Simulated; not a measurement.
KBiS2: all-electron results

```
K Bi S
1.0
     2.06440    1.19188    7.36347
    -2.06440    1.19188    7.36347
     0.00000   -2.38376    7.36347
K Bi S
1 1 2
Direct
  0.50000 0.50000 0.50000
  0.00000 0.00000 0.00000
  0.73773 0.73773 0.73773
  0.26227 0.26227 0.26227
```

Atom numbers follow the list: K1, Bi2, S3, S4.

The cell is a measured one (Crystallography Open Database entry 1559617); the temperature and pressure of the measurement aren't taken into account, and nothing was relaxed.

Spin–orbit coupling is left out, though it moves levels of the heavy atoms by tenths of an eV or more.

Levels of theory: DFT, PBE, all-electron LAPW, scalar-relativistic; DFT, PBE, PAW with the program's default frozen-core files, scalar-relativistic; DFT, PBE, all-electron PAW with datasets made for the crystal, scalar-relativistic.

For LAPW: a Γ-centred 8×8×8 k mesh, Fermi–Dirac smearing of 0.01 eV, basis error target 1 meV/atom, no spin polarisation. PAW takes a cutoff of 420 eV at this cell. The crystal-made all-electron datasets (AE datasets) take a cutoff of 260 eV at this cell. The runs share mesh, smearing and spin set-up. Values come from LAPW unless marked.

Spin–orbit coupling is left out, which moves gradients at and beside heavy atoms by some per cent and at worst by a factor of two.

```json
{
  "Pressure at this cell": "1.12 GPa",
  "Band gap": "1.46 eV, indirect from the line Γ–S0 (0.342, -0.342, 0) to T (0.5, 0.5, 0.5)",
  "Stress xx, yy, zz (compression positive)": "1.08, 1.08, 1.19 GPa",
  "Largest force": "0.048 eV/Å on S3",
  "Smallest direct gap on the path": "1.77 eV",
  "Löwdin charges (with 0.15 e of the cell spilling out of the atomic basis, so their sizes and signs hang on that basis)": "K1 0.71, Bi2 0.84, S3 -0.70 e",
  "Bader charges (from the PAW run)": "K1 +0.79, Bi2 +1.31, S3 -1.05 e",
  "Field gradients Vzz (crystal-made datasets)": "K1 -1.48 (η = 0.00), Bi2 2.18 (η = 0.00), S3 -1.13 (η = 0.00) in 10²¹ V/m²",
  "Volume per atom": "27.18 Å³"
}
```

Time and hardware: 3 timed runs behind this (inputs of 4 atoms) took 21 to 55 s of wall time each, on one thread (processor not recorded). The program was a development build.
